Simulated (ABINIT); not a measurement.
Set up this calculation in ABINIT 10.8.3 (patched build), as the native input.

| Item | Value |
| --- | --- |
| Task | equation of state |
| Functional | PBEsol |
| Potentials or basis | JTH PAW PBE v2.0 |
| Cutoff | 626 eV |
| k mesh | 10 × 10 × 9 |
| Occupations | fermi-dirac, width 0.05 eV |
| Spin | collinear spin, ferromagnetic start |
| Starting moments | [3.0, 0.0, 0.0] μB |
| Fine-grid cutoff | 1224.51 eV |

The system is CrB2.

```xyz
3
Lattice="2.9700 0.0000 0.0000 -1.4850 2.5721 0.0000 0.0000 0.0000 3.0700" Properties=species:S:1:pos:R:3 pbc="T T T"
Cr    0.0000    0.0000    0.0000
B     1.4850    0.8574    1.5350
B     0.0000    1.7147    1.5350
```

These files were run (other wordings do the same):

run.abi

```
# Datasets: one volume each
ndtset 7
getwfk -1
scalecart1 3*0.9795861087
scalecart2 3*0.9864848297
scalecart3 3*0.9932883884
scalecart4 3*1.0000000000
scalecart5 3*1.0066227096
scalecart6 3*1.0131594038
scalecart7 3*1.0196128224

# Pseudopotentials
pp_dirpath "./"
pseudos "Cr.GGA_PBE-JTH.xml, B.GGA_PBE-JTH.xml"

# Structure
acell 5.6124865901 5.6124865901 5.8014592026
rprim
     1.0000000000     0.0000000000     0.0000000000
    -0.5000000000     0.8660254038     0.0000000000
     0.0000000000     0.0000000000     1.0000000000
ntypat 2
znucl 24 5
natom 3
typat 1 2 2
xred
     0.0000000000     0.0000000000     0.0000000000
     0.6666666667     0.3333333333     0.5000000000
     0.3333333333     0.6666666667     0.5000000000

# Plane-wave basis
ecut 23.0
pawecutdg 45.0
pawxcdev 0
pawovlp 30

# k points
kptopt 1
ngkpt 10 10 9
nshiftk 1
shiftk 0.0 0.0 0.0

# Exchange and correlation
ixc -116133

# Bands and occupations
nband 15
occopt 3
tsmear 0.00183747

# Spin
nsppol 2
spinat
     0.0000000000     0.0000000000     3.0000000000
     0.0000000000     0.0000000000     0.0000000000
     0.0000000000     0.0000000000     0.0000000000

# SCF cycle
nstep 100
tolvrs 1.0e-9

# Output
iomode 3
prtwf 1
prtden 0
prteig 0
prtebands 0
enunit 2
```

Potentials or basis: JTH PAW PBE v2.0.

Launch:

```sh
$ abinit run.abi > log 2>&1
```

It gave:

The equilibrium volume is 7.48 Å³/atom. The bulk modulus at fixed shape and positions is 272 GPa. The pressure derivative of the bulk modulus is 4.5.

Caveat: pressures at fixed basis lie under the slope of the energies; the cell was scaled at fixed shape and fractional positions, which overstates the stiffness of a crystal with free parameters, most of all of layers and chains; the PAW data sets were made with another functional, which shifts forces and pressure a little; the atomic spheres overlap.

It took 8.7 min on 1 thread of Intel(R) Xeon(R) 6975P-C (Granite Rapids), on a shared host, peak memory 0.19 GiB.
